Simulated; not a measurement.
Crystal: BaTiO3.

```
CELL_PARAMETERS angstrom
2.82767 -4.89766 0.00000
5.65534 0.00000 0.00000
2.82767 -1.63255 4.63546
ATOMIC_POSITIONS crystal
Ba 0.91779 0.96775 0.97384
Ba 0.57743 0.65456 0.34893
Ti 0.85544 0.70465 0.78241
Ti 0.22545 0.19420 0.34593
O 0.10784 0.46592 0.94252
O 0.52682 0.06235 0.36076
O 0.62665 0.39895 0.01957
O 0.86137 0.04878 0.56098
O 0.50458 0.98890 0.05292
O 0.81793 0.53523 0.54825
```

Program: an electronic-structure code. Alike in all runs: potentials or basis built-in PAW; cell as given; smearing fermi-dirac 0.05 eV.

**Question.** Order these runs on this cell by their pressure, lowest first.
A. level PBE; spin off; k mesh 8 × 8 × 8; cutoff (eV) 420
B. level r2SCAN; spin off; k mesh 6 × 6 × 6; cutoff (eV) 500; points for each segment of the path 10
C. level PBEsol; spin SOC, no magnetisation; k mesh 6 × 6 × 6; cutoff (eV) 420; points for each segment of the path 10

**Answer.** C (58.1 GPa), B (63.1 GPa), A (64.7 GPa).

Caveats: the pressure on the cell as given is tens of GPa; the PAW data sets come from PBE, with cores solved anew for the run's functional, which leaves a small shift of forces and pressure (some runs).

Wall time of the runs with 10 atoms in the input: PBE single point, 52 s; r2SCAN band structure, 76 s; PBEsol band structure with spin-orbit coupling, 6.5 min. They ran on 4 threads of Arm Neoverse V2. Each time covers all that its run computed. The hosts were shared, and the program was a development build.
